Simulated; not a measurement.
# GeSb2Te4 (R-3m): a series of runs

Runs on GeSb2Te4. Level: PBEsol. Tasks: relaxation of cell and atoms.

All numbers are computed with an electronic-structure code; they aren't measurements. Logs are shortened: lines on timing, memory, paths and dates and some standing lists are left out, and cuts for length are marked.

### Step 1. Starting point

It takes space group R-3m (No. 166, trigonal). The conventional cell has a = 4.319 Å, b = 4.319 Å, c = 39.684 Å, α = 90.00°, β = 90.00°, γ = 120.00°. Te (site symmetry 3m) has 3 Ge at 3.01 Å and 3 Te at 3.31 Å as nearest neighbours. Around Te (site symmetry 3m) lie 3 Sb at 3.03 Å and 3 Te at 3.31 Å. Sb (site symmetry 3m) has 3 Te at 3.03 Å and 3 Sb at 3.24 Å as nearest neighbours. Around Ge (site symmetry -3m) lie 6 Te at 3.01 Å.

The cell is a database's computed one.

### Step 2. Relaxation of cell and atoms, PBEsol, target pressure 20 GPa, at which the enthalpy is minimised

Input file input.yaml:

```yaml
crystal:
  lattice:
    - [2.1592890373, 1.246666107, 13.2280394098]
    - [-2.1592890373, 1.246666107, 13.2280394098]
    - [0.0, -2.4933322139, 13.2280394098]
  atoms:
    - { symbol: Te, position: [0.708972, 0.708972, 0.708972] }
    - { symbol: Te, position: [0.291028, 0.291028, 0.291028] }
    - { symbol: Te, position: [0.569683, 0.569683, 0.569683] }
    - { symbol: Te, position: [0.430317, 0.430317, 0.430317] }
    - { symbol: Sb, position: [0.859411, 0.859411, 0.859411] }
    - { symbol: Sb, position: [0.140589, 0.140589, 0.140589] }
    - { symbol: Ge, position: [0.0, 0.0, 0.0] }
hamiltonian:
  xc: pbesol
  pseudopotentials: { kind: paw }
kpoints:
  mp_grid: { grid: [7, 7, 7] }
scf:
  occupations: { method: fermi_dirac, width: 0.05 }
output:
  forces: true
  stress: true
  eigenvalues: true
relax:
  f_tol: 0.01
  max_steps: 40
  cell: { stress_tol: 0.05, p_target: 20.0 }
```

Potentials or basis: built-in PAW.

On the command line:

```bash
dft run input.yaml --threads 4 --pin off --max-ram 11264MiB --backend cpu --events-out ev --progress --plain --runs-dir out
```

What it wrote:

```text
Warning: RAYON_NUM_THREADS=4 ignored (pool sized by the plan → 4); use --threads N
basis.fft_grid_basis auto: the FFT boxes are laid along the combinations [[1, 0, -1], [0, 1, -1], [0, 0, 1]] of the cell's own vectors, 4.319, 4.319 and 13.461 Å long. The dense box has 30×30×90 points. Along the cell's own vectors, as sized, it would have 90×90×90, 9.00 times as many. Of the 12 symmetry operations that the crystal satisfies within crystal.symmetry.tolerance (time reversal apart; of a slab, those that keep its plane) the dense box along the cell's own vectors carries 12, and the one as laid loses 8 of those. basis.fft_grid_basis: typed keeps the cell's own vectors: state it where this run's energies or levels are differenced outside the engine with another run's, or held beside a run that keeps those vectors.
Engine: dft, x86_64-unknown-linux-gnu
Pseudopotentials: kind: paw
Pseudopotential: Te, paw, valence charge 16, recommended cutoff 420 eV (normal), Te.paw
Pseudopotential: Sb, paw, valence charge 15, recommended cutoff 420 eV (normal), Sb.paw
Pseudopotential: Ge, paw, valence charge 14, recommended cutoff 420 eV (normal), Ge.paw
Functional definition: PBEsol
  exchange = pbesol_x
  correlation = pbesol_c
Crystal: 7 atoms, lattice volume = 213.652 Å³
Basis set: ecut = 420 eV, 4191 PW (Γ), FFT grids on a1−a3, a2−a3, a3, exchange–correlation on 60×60×180 points (8 copies of the dense FFT grid, shifted against one another)
Bands: 65, of which v1, the nominal top of the filled ones, is band 54 counted from 1 (53 counted from 0)
Symmetry: 12 space group operations
Space group: R-3m (ITA 166), of the structure as read, at distance tolerance 6.0e-5 Å
k-points: 44 of 343
Non-local potential: Te, projectors of the file, l = 0: 2, l = 1: 2, l = 2: 2, l = 3: 2
Non-local potential: Sb, projectors of the file, l = 0: 2, l = 1: 2, l = 2: 2, l = 3: 2
Non-local potential: Ge, projectors of the file, l = 0: 2, l = 1: 2, l = 2: 3, l = 3: 1
PAW form: soft (Blöchl's): semilocal exchange-correlation on the pseudo side does not see the compensation charge
PAW frozen core: Te, regenerated for the run's functional, and the local potential with it (the file was generated under x = pbe(κ = 0.804, μ = 0.2195149727645171), c = pbe(β = 0.06672455060314922))
PAW frozen core: Sb, regenerated for the run's functional, and the local potential with it (the file was generated under x = pbe(κ = 0.804, μ = 0.2195149727645171), c = pbe(β = 0.06672455060314922))
PAW frozen core: Ge, regenerated for the run's functional, and the local potential with it (the file was generated under x = pbe(κ = 0.804, μ = 0.2195149727645171), c = pbe(β = 0.06672455060314922))
PAW one-centre angular grid: Te, 590 points (default); XC on 64 Gauss nodes
PAW one-centre angular grid: Sb, 590 points (default); XC on 64 Gauss nodes
PAW one-centre angular grid: Ge, 590 points (default); XC on 64 Gauss nodes
Initial density: superposition of atomic densities (neutral atoms: chi_scale 0, normalization atom), corrected by the library's trained network
Initial wavefunctions: pseudopotential atomic-orbital guess
Functional: x = pbesol(κ = 0.804, μ = 0.12345679012345678), c = pbesol(β = 0.046)
SCF iter   1: F=—  HF=-44675.706519 eV  |F-HF|=—  |Δ(HF+E_count)|=         —  Δρ=3.05e-3  dr2=1.14e-1  ethr=1.77e-3  ⟨swp⟩=6.6  Hψ=10803  notcnv=0  defer=16
preconditioner: auto → Kerker (q_TF=auto, 2.435 Å⁻¹)  [metal: Δε(μ)=0.056 eV  Ē_g=8.178 eV  σ=0.050 eV  W_gap=0.27  n_scr=58 (ndim 8)  ℏωp=15.7 eV  f_vac=0.009  D(μ)=1.59/eV (n_scr^D=4)]
SCF iter   2: F=—  HF=-44675.692145 eV  |F-HF|=—  |Δ(HF+E_count)|=   1.44e-2  Δρ=1.64e-3  dr2=3.91e-2  ethr=1.05e-4  ⟨swp⟩=1.8  Hψ=3809  notcnv=0  defer=76
SCF iter   3: F=—  HF=-44675.688259 eV  |F-HF|=—  |Δ(HF+E_count)|=   3.89e-3  Δρ=3.97e-4  dr2=2.83e-3  ethr=3.62e-5  ⟨swp⟩=1.7  Hψ=2858  notcnv=0  defer=76
SCF iter   4: F=—  HF=-44675.688035 eV  |F-HF|=—  |Δ(HF+E_count)|=   2.24e-4  Δρ=2.02e-4  dr2=5.02e-4  ethr=2.62e-6  ⟨swp⟩=2.5  Hψ=3951  notcnv=0  defer=76
SCF iter   5: F=—  HF=-44675.687980 eV  |F-HF|=—  |Δ(HF+E_count)|=   5.55e-5  Δρ=9.74e-5  dr2=8.15e-5  ethr=4.65e-7  ⟨swp⟩=2.0  Hψ=3253  notcnv=0  defer=76
SCF iter   6: F=—  HF=-44675.687897 eV  |F-HF|=—  |Δ(HF+E_count)|=   8.29e-5  Δρ=6.10e-5  dr2=2.22e-5  ethr=7.55e-8  ⟨swp⟩=2.0  Hψ=3831  notcnv=0  defer=82
SCF iter   7: F=—  HF=-44675.687888 eV  |F-HF|=—  |Δ(HF+E_count)|=   9.12e-6  Δρ=2.28e-5  dr2=1.88e-6  ethr=2.05e-8  ⟨swp⟩=2.0  Hψ=3741  notcnv=0  defer=82
SCF iter   8: F=—  HF=-44675.687888 eV  |F-HF|=—  |Δ(HF+E_count)|=   3.42e-7  Δρ=7.31e-6  dr2=1.35e-7  ethr=1.75e-9  ⟨swp⟩=2.3  Hψ=4266  notcnv=0  defer=82
SCF iter   9: F=-44675.687888 eV  HF=-44675.687888 eV  |F-HF|=8.84e-9  |Δ(HF+E_count)|=   1.28e-8  Δρ=2.48e-6  dr2=2.40e-8  ethr=9.26e-11  ⟨swp⟩=10.8  Hψ=13146  notcnv=0
[... 145 lines left out ...]
SCF converged after 5 iterations
Free energy (F): -44673.267370 eV
Harris-Foulkes:  -44673.267370 eV  (|F-HF|=2.91e-11)
Internal energy: -44673.240366 eV  (E = F + TS)
E sigma→0 (E₀):  -44673.253868 eV
Entropy (-TS):   -0.027004 eV (-3.858 meV/atom)
Fermi energy:    14.481771 eV
--- Per-component energies (eV) ---
  E_band       = -996.806883
  E_kinetic    = 1276.922939
  E_local      = -8453.416980  (includes V_loc(G=0)·N_el)
  E_nonlocal   = -82.765778
  E_hartree    = 4886.535382
  E_xc         = -858.619378
  E_vxc        = -694.404457  (∫ρ·V_xc dr)
  E_paw        = -29314.516293  (= ΣΔE_a)
  E_vpaw       = -2816.212786  (= ΣTr[D̂ρ^β])
  E_aug_tail   = -0.000422  (compensation charges beyond the density's cutoff)
  E_ewald      = -12130.460747
  E_core_change = 3.080911  (= ΣΔE_core)
  E_smearing   = -0.027004  (= −TS)
  E_closure    = -0.000000  (closes the sum)
  Σ components = -44673.267370   (vs F -44673.267370, Δ=0.00e0)
--- Forces (eV/Å), atoms counted from 1 ---
  atom   1  Te     0.00000000    -0.00000000    -0.00600722
  atom   2  Te     0.00000000     0.00000000     0.00600722
  atom   3  Te    -0.00000000    -0.00000000    -0.00025639
  atom   4  Te     0.00000000     0.00000000     0.00025639
  atom   5  Sb     0.00000000    -0.00000000    -0.00666853
  atom   6  Sb    -0.00000000     0.00000000     0.00666853
  atom   7  Ge     0.00000000     0.00000000    -0.00000000
  max |Σ_I F_I| component: 1.95e-18 eV/Å
--- Stress (GPa, compression-positive) ---
       20.038747      -0.000000       0.000000
       -0.000000      20.038747      -0.000000
        0.000000      -0.000000      19.983828
  P = ⅓ Tr σ = 20.0204 GPa (200.204 kbar)
--- Band table (eV; the first three rows and the last of 44) ---
  k-point 0: bands = ["-22.9140", "-22.9140", "-22.8910", "-22.8910", "-22.8908", "-22.8908", "-22.8394", "-22.8376", "-22.8256", "-22.8256", "-22.8249", "-22.8249", "-22.7957", "-22.7957", "-22.7951", "-22.7951", "-22.7826", "-22.7826", "-22.7825", "-22.7825", "-14.8768", "-14.8768", "-14.8395", "-14.7899", "-14.7899", "-14.7641", "-14.7191", "-14.7191", "-14.6786", "-14.6786", "-10.3375", "-10.3375", "-10.3354", "-10.3094", "-10.3094", "-0.9932", "-0.3756", "0.0361", "1.6333", "2.4306", "5.8759", "6.2317", "10.9299", "10.9810", "14.0462", "14.0462", "14.2172", "14.2172", "14.9254", "14.9254", "15.1248", "15.1248", "15.9573", "16.3516", "16.4332", "16.4332", "17.5105", "17.5105", "18.3114", "18.4220", "18.4220", "18.7714", "19.0553", "19.2384", "19.8541"]
  k-point 1: bands = ["-22.9131", "-22.9131", "-22.8917", "-22.8916", "-22.8913", "-22.8913", "-22.8377", "-22.8362", "-22.8254", "-22.8246", "-22.8229", "-22.8221", "-22.7971", "-22.7969", "-22.7944", "-22.7939", "-22.7827", "-22.7826", "-22.7792", "-22.7791", "-14.8819", "-14.8763", "-14.8245", "-14.7909", "-14.7800", "-14.7667", "-14.7210", "-14.7165", "-14.6850", "-14.6768", "-10.3418", "-10.3373", "-10.3333", "-10.3100", "-10.3063", "-0.6837", "-0.0822", "0.3603", "1.8952", "2.7391", "6.0283", "6.5034", "10.5152", "10.8897", "11.7276", "12.6466", "13.1129", "13.1573", "13.5313", "13.5770", "14.2135", "14.3643", "14.9538", "15.8980", "16.1871", "16.3039", "16.7444", "18.1060", "18.3372", "18.6727", "18.8881", "19.0866", "19.5433", "19.7639", "20.0445"]
  k-point 2: bands = ["-22.9113", "-22.9112", "-22.8934", "-22.8933", "-22.8925", "-22.8923", "-22.8354", "-22.8343", "-22.8238", "-22.8229", "-22.8171", "-22.8162", "-22.8005", "-22.7999", "-22.7911", "-22.7908", "-22.7827", "-22.7826", "-22.7713", "-22.7712", "-14.8823", "-14.8767", "-14.8149", "-14.7845", "-14.7695", "-14.7557", "-14.7256", "-14.7102", "-14.6976", "-14.6735", "-10.3514", "-10.3375", "-10.3295", "-10.3104", "-10.2985", "0.2230", "0.7739", "1.2862", "2.6177", "3.5260", "6.3115", "6.6542", "8.7287", "9.3301", "9.6387", "10.0551", "11.6819", "11.9832", "12.0289", "12.4366", "12.6934", "13.6334", "13.9462", "14.1829", "14.8473", "16.0467", "16.5804", "16.7174", "17.4992", "17.6534", "17.9328", "18.2701", "18.8618", "19.4524", "19.8886"]
  k-point 43: bands = ["-22.9131", "-22.9131", "-22.8917", "-22.8916", "-22.8913", "-22.8913", "-22.8377", "-22.8362", "-22.8254", "-22.8246", "-22.8229", "-22.8221", "-22.7971", "-22.7969", "-22.7944", "-22.7939", "-22.7827", "-22.7826", "-22.7792", "-22.7791", "-14.8819", "-14.8763", "-14.8245", "-14.7909", "-14.7800", "-14.7667", "-14.7210", "-14.7165", "-14.6850", "-14.6768", "-10.3418", "-10.3373", "-10.3333", "-10.3100", "-10.3063", "-0.6171", "-0.3211", "0.9029", "1.1882", "3.4002", "4.9484", "7.9632", "8.9742", "11.4716", "12.2673", "12.4506", "12.8880", "13.0810", "13.6779", "14.0962", "14.1752", "14.5453", "15.2176", "15.2703", "15.5568", "16.1619", "17.0531", "18.0599", "18.2957", "18.7867", "19.0222", "19.1873", "19.3669", "19.6289", "20.0115"]
--- Relaxed structure (10 steps of the walk, 10 accepted, 2 SCFs on fresh bases) ---
  F+E_penalty+E_count = -44673.26737028 eV   max|allowed force component| = 6.669e-3 eV/Å   (the final SCF, on the basis selected at the relaxed cell)
  cell:  # Å, volume = 155.2657 Å³
    - [1.769226352176938, 1.0214633107047775, 14.319175037529778]
    - [-1.769226352176938, 1.0214633107047775, 14.319175037529778]
    - [8.047979205301531e-33, -2.042926621355431, 14.319175037533638]
  atoms:
    - { symbol: Te, position: [0.7077063380050046, 0.7077063380050046, 0.7077063380050045] }
    - { symbol: Te, position: [0.2922936619949957, 0.2922936619949957, 0.2922936619949957] }
    - { symbol: Te, position: [0.5725474566877709, 0.5725474566877709, 0.5725474566877711] }
    - { symbol: Te, position: [0.42745254331222904, 0.42745254331222904, 0.42745254331222904] }
    - { symbol: Sb, position: [0.8576633914912789, 0.8576633914912789, 0.8576633914912789] }
    - { symbol: Sb, position: [0.14233660850872082, 0.14233660850872082, 0.14233660850872085] }
    - { symbol: Ge, position: [-4.332299545033972e-20, -4.332299545033944e-20, -4.33229954510727e-20] }
```

Wall time 97 s (4 threads of Intel Xeon Platinum 8259CL at 2.50GHz (Skylake/Cascade Lake), shared host); peak memory 1 GiB.

Results:

```yaml
Free_energy: -44673.2674 eV
Relaxed_volume: 22.18 Å³/atom
Relaxed_cell: a = 14.464 Å, b = 14.464 Å, c = 14.464 Å, α = 14.05°, β = 14.05°, γ = 14.05°
Space_group_after_relaxing_to_0.05_Å: R-3m (No. 166)
Energy_change_on_relaxing_the_enthalpy_is_what_falls: +345.8 meV/atom
Ionic_steps: 12
Pressure_after_relaxing: 20.0 GPa
Largest_force_after_relaxing: 0.007 eV/Å
Band_gap_on_the_k_mesh: none (metal or under the smearing width)
```

Forces on the atoms (eV/Å):
```
Te   0.000  0.000 -0.006
Te   0.000  0.000  0.006
Te   0.000  0.000  0.000
Te   0.000  0.000  0.000
Sb   0.000  0.000 -0.007
Sb   0.000  0.000  0.007
Ge   0.000  0.000  0.000
```

The path:
| step | energy change (eV) | largest force (eV/Å) | volume (Å³) |
| --- | --- | --- | --- |
| 1 | 0.0000 | 0.1080 | 213.65 |
| 2 | 0.2993 | 0.6659 | 183.60 |
| 3 | 2.2999 | 0.3593 | 159.32 |
| 4 | 1.8661 | 0.1012 | 162.05 |
| 5 | 1.7729 | 0.3771 | 161.75 |
| 6 | 2.0330 | 0.4123 | 158.95 |
| 7 | 2.4524 | 0.1269 | 155.01 |
| 8 | 2.4222 | 0.0592 | 155.21 |
| 9 | 2.3923 | 0.0095 | 155.44 |
| 10 | 2.3982 | 0.0095 | 155.44 |
| 11 | 2.4205 | 0.0067 | 155.27 |
| 12 | 2.4205 | 0.0067 | 155.27 |

Final structure:
```xyz
7
Lattice="1.7692 1.0215 14.3192 -1.7692 1.0215 14.3192 0.0000 -2.0429 14.3192" Properties=species:S:1:pos:R:3 pbc="T T T"
Te    0.0000    0.0000   30.4013
Te    0.0000    0.0000   12.5562
Te    0.0000    0.0000   24.5952
Te    0.0000    0.0000   18.3623
Sb    0.0000    0.0000   36.8431
Sb    0.0000    0.0000    6.1144
Ge    0.0000    0.0000    0.0000
```

Caveat: the volume moved by over 15 %; the plane-wave basis is chosen anew once the cell has moved, so the energies of steps on either side of that aren't comparable; the PAW data sets come from PBE, with cores solved anew for the run's functional, which leaves a small shift of forces and pressure. The run has no spin-orbit coupling, so splittings on Sb, Te are missing.

### Step 3. Relaxation of cell and atoms, PBEsol, target pressure 30 GPa, at which the enthalpy is minimised

Edit input.yaml of step 2 so:

```diff
@@ -27,2 +27,2 @@
   max_steps: 40
-  cell: { stress_tol: 0.05, p_target: 20.0 }
+  cell: { stress_tol: 0.05, p_target: 30.0 }
```

Potentials or basis: built-in PAW.

On the command line:

```bash
dft run input.yaml --threads 4 --pin off --max-ram 11264MiB --backend cpu --events-out ev --progress --plain --runs-dir out
```

What it wrote:

```text
Warning: RAYON_NUM_THREADS=4 ignored (pool sized by the plan → 4); use --threads N
basis.fft_grid_basis auto: the FFT boxes are laid along the combinations [[1, 0, -1], [0, 1, -1], [0, 0, 1]] of the cell's own vectors, 4.319, 4.319 and 13.461 Å long. The dense box has 30×30×90 points. Along the cell's own vectors, as sized, it would have 90×90×90, 9.00 times as many. Of the 12 symmetry operations that the crystal satisfies within crystal.symmetry.tolerance (time reversal apart; of a slab, those that keep its plane) the dense box along the cell's own vectors carries 12, and the one as laid loses 8 of those. basis.fft_grid_basis: typed keeps the cell's own vectors: state it where this run's energies or levels are differenced outside the engine with another run's, or held beside a run that keeps those vectors.
Engine: dft, x86_64-unknown-linux-gnu
Pseudopotentials: kind: paw
Pseudopotential: Te, paw, valence charge 16, recommended cutoff 420 eV (normal), Te.paw
Pseudopotential: Sb, paw, valence charge 15, recommended cutoff 420 eV (normal), Sb.paw
Pseudopotential: Ge, paw, valence charge 14, recommended cutoff 420 eV (normal), Ge.paw
Functional definition: PBEsol
[... 260 lines left out ...]
  k-point 43: bands = ["-21.4274", "-21.4260", "-21.4149", "-21.4142", "-21.4125", "-21.4121", "-21.3976", "-21.3975", "-21.3682", "-21.3679", "-21.3624", "-21.3619", "-21.3430", "-21.3429", "-21.3385", "-21.3383", "-21.3148", "-21.3148", "-21.3083", "-21.3082", "-13.4141", "-13.3971", "-13.3500", "-13.3183", "-13.3012", "-13.2988", "-13.2426", "-13.2322", "-13.1945", "-13.1842", "-8.8240", "-8.8220", "-8.8165", "-8.7874", "-8.7809", "0.2697", "0.5791", "1.8364", "2.0053", "4.1828", "5.6911", "8.8583", "9.5890", "13.4357", "13.8811", "14.4430", "14.8387", "15.3339", "15.3741", "15.9709", "16.1998", "16.4699", "16.8881", "17.5347", "17.5945", "18.4353", "19.3059", "20.1010", "20.5499", "21.0357", "21.0403", "21.2206", "21.3133", "21.3819", "22.1403"]
--- Relaxed structure (14 steps of the walk, 13 accepted, 2 SCFs on fresh bases) ---
  F+E_penalty+E_count = -44671.50112621 eV   max|allowed force component| = 1.893e-3 eV/Å   (the final SCF, on the basis selected at the relaxed cell)
  cell:  # Å, volume = 143.5230 Å³
    - [1.6760067643369019, 0.9676429565721286, 14.749567237439647]
    - [-1.6760067643369019, 0.9676429565721286, 14.749567237439647]
    - [2.4075762302871383e-32, -1.935285913088507, 14.749567237443303]
  atoms:
    - { symbol: Te, position: [0.7081812772398408, 0.7081812772398408, 0.7081812772398407] }
    - { symbol: Te, position: [0.2918187227601593, 0.2918187227601593, 0.29181872276015924] }
    - { symbol: Te, position: [0.5729773382653784, 0.5729773382653784, 0.5729773382653784] }
    - { symbol: Te, position: [0.4270226617346214, 0.4270226617346214, 0.42702266173462133] }
    - { symbol: Sb, position: [0.8575064391244513, 0.8575064391244513, 0.8575064391244513] }
    - { symbol: Sb, position: [0.14249356087554832, 0.14249356087554832, 0.14249356087554835] }
    - { symbol: Ge, position: [7.338198258062354e-20, 7.338198258062339e-20, 7.338198258236602e-20] }
```

It took 2.1 min on 4 threads of Intel Xeon Platinum 8259CL at 2.50GHz (Skylake/Cascade Lake), shared host; peak memory 1 GiB.

Results:

```yaml
Free_energy: -44671.5011 eV
Relaxed_volume: 20.50 Å³/atom
Relaxed_cell: a = 14.876 Å, b = 14.876 Å, c = 14.876 Å, α = 12.94°, β = 12.94°, γ = 12.94°
Space_group_after_relaxing_to_0.05_Å: R-3m (No. 166)
Energy_change_on_relaxing_the_enthalpy_is_what_falls: +598.1 meV/atom
Ionic_steps: 15
Pressure_after_relaxing: 30.0 GPa
Band_gap_on_the_k_mesh: none (metal or under the smearing width)
```

Step by step:
| step | energy change (eV) | largest force (eV/Å) | volume (Å³) |
| --- | --- | --- | --- |
| 1 | 0.0000 | 0.1080 | 213.65 |
| 2 | 0.3085 | 0.6883 | 183.48 |
| 3 | 2.6788 | 0.6402 | 157.12 |
| 4 | 3.7601 | 0.1128 | 149.82 |
| 5 | 3.7911 | 0.4344 | 148.21 |
| 6 | 3.7740 | 0.1518 | 147.05 |
| 7 | 4.1257 | 0.1520 | 144.25 |
| 8 | 4.4599 | 0.1362 | 142.12 |
| 9 | 4.1271 | 0.0823 | 143.83 |
| 10 | 4.1985 | 0.0261 | 143.43 |
| 11 | 4.1772 | 0.0265 | 143.55 |
| 12 | 4.1754 | 0.0074 | 143.56 |
| 13 | 4.1804 | 0.0075 | 143.56 |
| 14 | 4.1868 | 0.0019 | 143.52 |
| 15 | 4.1868 | 0.0019 | 143.52 |

Final structure:
```
Te Sb Ge
1.0
     1.67601    0.96764   14.74957
    -1.67601    0.96764   14.74957
     0.00000   -1.93529   14.74957
Te Sb Ge
4 2 1
Direct
  0.70818 0.70818 0.70818
  0.29182 0.29182 0.29182
  0.57298 0.57298 0.57298
  0.42702 0.42702 0.42702
  0.85751 0.85751 0.85751
  0.14249 0.14249 0.14249
  0.00000 0.00000 0.00000
```

Caveat: the volume moved by over 15 %; the plane-wave basis is chosen anew once the cell has moved, so the energies of steps on either side of that aren't comparable; the PAW data sets come from PBE, with cores solved anew for the run's functional, which leaves a small shift of forces and pressure. Spin-orbit coupling is left out, which matters for the levels of Sb, Te.
